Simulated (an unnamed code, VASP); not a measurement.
# Two plane-wave programs on BN

```
B N
1.0
     2.50630    0.00000    0.00000
    -1.25315    2.17052    0.00000
     0.00000    0.00000    6.61628
B N
2 2
Direct
  0.33333 0.66667 0.25000
  0.66667 0.33333 0.75000
  0.33333 0.66667 0.75000
  0.66667 0.33333 0.25000
```

Alike in both runs: functional PBE; dispersion D3(BJ); k mesh 10 × 10 × 4; occupations gaussian, width 0.05 eV; no spin polarisation.

The unnamed code relaxed the structure, and its values are those at the end. VASP's run is a single point on that final structure, the one shown.

```csv
,VASP,unnamed code
version,VASP 6.6.1,unnamed code
potentials or method,"VASP PAW PBE potentials, release 64 (B, N)","scalar-relativistic, plane waves, PAW"
plane-wave cutoff (eV),520,420
valence electrons in the cell,16,16
```

```tsv
	VASP	unnamed code	unnamed code less VASP
gap on the k mesh at the Fermi level (eV)	4.22	4.23	+0.007
least direct gap on the mesh (eV)	4.66	4.66	+0.004
pressure (GPa)	0.1	0.0	-0.07
```

A k mesh can miss the band edges. PBE gaps usually lie below the measured ones, often by a third to a half.

Cost of the runs:

- unnamed code: 10 s of wall time on 2 threads of an Intel Xeon at 2.5 GHz (Skylake/Cascade Lake), started by `dft run input.yaml --threads 2 --pin off --max-ram 5120MiB --backend cpu --events-out ev --progress --plain --runs-dir out`.

Each time is that of a single run on a host shared with other jobs, which can slow it. The unnamed code's time covers its whole relaxation, of 4 steps. The unnamed code was a development build. These times show the scale of the cost.
